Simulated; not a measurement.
GdZn: equation of state with PBE

Crystal: GdZn.

```
Gd Zn
1.0
     3.61800    0.00000    0.00000
     0.00000    3.61800    0.00000
     0.00000    0.00000    3.61800
Gd Zn
1 1
Direct
  0.00000 0.00000 0.00000
  0.50000 0.50000 0.50000
```

```yaml
Program: an electronic-structure code
Task: equation of state
Functional: PBE
Potentials_or_basis: built-in PAW
Cutoff: 420 eV
Density_cutoff: 1680 eV
k_mesh: 7 × 7 × 7
Occupations: fermi-dirac, width 0.05 eV
Spin: collinear spin, ferromagnetic start
Starting_moments: "[7.0, 0.0] μB"
```

```yaml
Equilibrium_volume: 23.45 Å³/atom
Bulk_modulus: 54 GPa
Pressure_derivative_of_the_bulk_modulus: 4.2
```

Energy against volume, from the lowest point:
```tsv
volume (Å³/atom)	energy (meV/atom)
22.259	10.82
22.732	3.53
23.206	0.06
23.680	0.00
24.153	3.04
24.627	8.85
25.100	17.16
```

All runs of the series together: 21 s on 2 threads of Arm Neoverse V1, with other jobs on the host.

Caveat: without U or exact exchange the f levels are misplaced, which can close gaps and shift moments and volumes. The state reached can hang on the start; a lower one may exist.
